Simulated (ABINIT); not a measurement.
Sn2Pt:

```
CELL_PARAMETERS angstrom
0.00000 3.21250 3.21250
3.21250 0.00000 3.21250
3.21250 3.21250 0.00000
ATOMIC_POSITIONS crystal
Pt 0.00000 0.00000 0.00000
Sn 0.75000 0.75000 0.75000
Sn 0.25000 0.25000 0.25000
```

Base run:

* Program: ABINIT 10.8.3 (patched build)
* Functional: LDA
* Potentials or basis: JTH PAW PBE v2.0
* Cutoff: 707 eV
* k mesh: 7 × 7 × 7
* Occupations: fermi-dirac, width 0.05 eV
* Spin: no spin polarisation

Its results: band gap on the k mesh none (metal or under the smearing width); pressure -1.3 GPa.

Task: The run is repeated on the same cell with these changes: functional from LDA to SCAN. What comes out?

Result: Band gap on the k mesh none (metal or under the smearing width); pressure 0.0 GPa.

Caveats: the PAW data sets were made with another functional, which shifts forces and pressure a little.

Wall time of the runs with 3 atoms in the input: LDA single point, 79 s; SCAN single point, 3.5 min. They ran on one thread of Arm Neoverse V1. Launch command: `abinit run.abi > log 2>&1`. This isn't a like-for-like benchmark. The hosts were shared, so the times are rough.
